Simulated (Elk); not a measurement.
Deep levels in LuAl$_{3}$

```
Lu Al
1.0
     4.16854    0.00000    0.00000
     0.00000    4.16854    0.00000
     0.00000    0.00000    4.16854
Lu Al
1 3
Direct
  0.00000 0.00000 0.00000
  0.00000 0.50000 0.50000
  0.50000 0.50000 0.00000
  0.50000 0.00000 0.50000
```

Atom numbers follow the list: Lu1, Al2, Al3, Al4.

Structure from Materials Project entry mp-2805 (possibly hypothetical), not relaxed further.

Method: DFT, PBE, all-electron APW+lo, Dirac cores, scalar-relativistic bands in Elk 11.2.3 with local patches.

Sampling and basis: a Γ-centred 7×7×7 k mesh, Fermi–Dirac smearing of 0.0272 eV, R·Kmax = 8 on the mean sphere radius, lmax = 10, no spin polarisation; Elk's stock basis has no local orbital for empty d or f shells, so empty levels can lie too high; no run of a second program bears this one out, and levels, gaps and moments can depend on Elk's basis and start.

Levels are Kohn–Sham eigenvalues in eV below the Fermi level. Cores are solved by the Dirac equation on point nuclei, without Breit or QED terms; the bands are scalar-relativistic. These are initial-state values: measured binding energies are usually larger (except deep s levels of the heaviest atoms), while splittings and shifts carry over better.

Lu1 (sphere radius 2.80 bohr, 69.58 e inside): 1s 63160.3, 2s 10740.5, 2p1/2 10250.1, 2p3/2 9132.5, 3s 2430.2, 3p1/2 2213.5, 3p3/2 1975.10, 3d3/2 1607.82, 3d5/2 1555.78, 4s 479.75, 4p1/2 391.54, 4p3/2 337.29, 4d3/2 192.41, 4d5/2 182.50
Al2 (sphere radius 2.20 bohr, 11.22 e inside): 1s 1505.84, 2s 103.09

What are the spin–orbit splittings of the core shells of Lu1?

2p 1117.6 eV, 3p 238.4 eV, 3d 52.0 eV, 4p 54.2 eV, 4d 9.9 eV.

Cost: the Elk run behind this (4 atoms in its input) needed 84 s of wall time on one thread (processor not recorded). The command was `OMP_NUM_THREADS=1 elk`.
